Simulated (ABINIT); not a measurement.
A run of ABINIT 10.8.3 (patched build) is set up as follows.

File run.abi:

```
# Pseudopotentials
pp_dirpath "./"
pseudos "Co.GGA_PBE-JTH.xml, Be.GGA_PBE-JTH.xml"

# Structure
structure "poscar:POSCAR"
natom 2

# Plane-wave basis
ecut 26.0
pawecutdg 48.0

# k points
kptopt 1
ngkpt 10 10 10
nshiftk 1
shiftk 0.0 0.0 0.0

# Exchange and correlation
ixc 11

# Bands and occupations
nband 15
occopt 3
tsmear 0.05 eV

# Spin
nsppol 2
spinat
     0.0000000000     0.0000000000     2.0000000000
     0.0000000000     0.0000000000     0.0000000000

# SCF cycle
nstep 100
tolvrs 1.0e-9

# Output
iomode 3
prtwf 0
prteig 0
prtebands 0
prtden 1
prtvha 1
prtvclmb 1
prtpot 1
```

File POSCAR:

```
BeCo
1.0
    2.6060000000      0.0000000000      0.0000000000
    0.0000000000      2.6060000000      0.0000000000
    0.0000000000      0.0000000000      2.6060000000
Co Be
1 1
Direct
    0.5000000000      0.5000000000      0.5000000000  Co
    0.0000000000      0.0000000000      0.0000000000  Be
```

Potentials or basis: JTH PAW PBE v2.0.

Launch:

```bash
$ abinit run.abi > log 2>&1
```

Problem. What does it give for the band gap on the k mesh?

Solution. None (metal or under the smearing width).

Problem. Estimate the site moments.

Solution. Co +0.45; Be -0.01 μB.

Problem. Estimate the net moment.

Solution. 0.42 μB per cell.

The PBE single point behind this (2 atoms in its input) took 41 s on one thread of Arm Neoverse V2. The host was shared with other jobs, which can slow a run.
